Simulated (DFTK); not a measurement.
The system is HfS2.

```
Hf S
1.0
     3.63966    0.00000    0.00000
    -1.81983    3.15204    0.00000
     0.00000    0.00000    6.05556
Hf S
1 2
Direct
  0.00000 0.00000 0.00000
  0.33333 0.66667 0.23605
  0.66667 0.33333 0.76395
```

The cell is a database's computed one.

Base run:

- Program: DFTK 0.8.2
- Functional: PBEsol
- Potentials or basis: SG15 1.2 (PBE)
- Cutoff: 1225 eV
- k mesh: 7 × 7 × 4
- Occupations: fermi-dirac, width 0.05 eV
- Spin: no spin polarisation

Its results: band gap on the k mesh 1.13 eV, indirect (least direct gap 1.83 eV); pressure -1.0 GPa; largest force 0.047 eV/Å.

Task: After a change of settings the same cell gave: band gap on the k mesh 1.01 eV, indirect (least direct gap 1.70 eV); pressure -4.5 GPa; largest force 0.248 eV/Å. Which change was it?
A. functional from PBEsol to RPBE
B. functional from PBEsol to LDA
C. functional from PBEsol to WC
D. functional from PBEsol to AM05

Result: B.

LDA binds more tightly than PBEsol, so the same cell stands under less pressure.

Caveats: the potentials were made for another functional, which shifts forces and pressure; spin-orbit coupling is left out, which moves the levels of the heavy elements; an odd mesh through Γ misses points on the zone boundary, where band edges often lie; this functional lacks dispersion, which binds the layers, so the pressure and a relaxed spacing across them are unreliable (some runs).

The runs don't all hold the same shells in valence.

Run times: 8 timed runs behind this (inputs of 3 atoms) took 3.2 to 8.2 min of wall time each (median 7.9 min), on one thread of Intel Xeon 6975P-C (Granite Rapids) or Intel Xeon Platinum 8259CL (Skylake/Cascade Lake). For example: PBEsol single point (2 runs), 3.2 to 7.6 min each; WC single point, 7.8 min; PBE single point, 7.9 min; RPBE single point, 8.2 min. This isn't a like-for-like benchmark. The hosts were shared with other jobs.
